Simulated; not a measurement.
Relax this structure to zero stress and force, keeping its symmetry:

```
CELL_PARAMETERS angstrom
3.29119 -4.20598 -0.02536
3.29119 4.20598 -0.02536
-1.01127 0.00000 4.42113
ATOMIC_POSITIONS crystal
Co 0.68885 0.31115 0.50000
Co 0.31115 0.68885 0.50000
P 0.21779 0.21779 0.90598
P 0.78221 0.78221 0.09402
O 0.37890 0.37890 0.21274
O 0.62110 0.62110 0.78726
O 0.37837 0.07391 0.72058
O 0.92609 0.62163 0.27942
O 0.62163 0.92609 0.27942
O 0.07391 0.37837 0.72058
O 0.00000 0.00000 0.00000
```

These are results of an electronic-structure code, DFT PBE, scalar-relativistic, plane waves, PAW, not measurements.

Settings: cutoff 420 eV, Γ-centred mesh 8×8×8 on the computed 11-atom cell, Gaussian smearing of 0.02 eV; collinear spin from starting moments 2.79 2.79 0 0 0 0 0 0 0 0 0 μB.

**Question.** What does it relax to?

**Answer.** The volume falls by 0.01 Å³/atom to 11.10 Å³/atom, and the energy changes by under 0.1 meV/atom. The cell ends with a moment of 6.00 μB (only this magnetic start was tried). Final structure:
```cif
data_structure
_symmetry_space_group_name_H-M 'C2/m'
_symmetry_Int_Tables_number 12
_cell_length_a 6.5914
_cell_length_b 8.3873
_cell_length_c 4.5426
_cell_angle_alpha 90.000
_cell_angle_beta 103.447
_cell_angle_gamma 90.000
_cell_volume 244.25
loop_
_atom_site_label
_atom_site_type_symbol
_atom_site_symmetry_multiplicity
_atom_site_Wyckoff_symbol
_atom_site_fract_x
_atom_site_fract_y
_atom_site_fract_z
_atom_site_occupancy
Co1 Co 4 h 0.50000 0.81101 0.50000 1
P1 P 4 i 0.21758 0.00000 0.90640 1
O1 O 4 i 0.37876 0.00000 0.21320 1
O2 O 8 j 0.22596 0.84741 0.72142 1
O3 O 2 a 0.00000 0.00000 0.00000 1
```

The state reached may not be the lowest one. The program reads another magnetic order as possibly lower. Moments started parallel, and an antiferromagnetic order may lie lower.

Cost: 1 run of about 23 core-minutes, on Arm Neoverse V2 (shared hosts).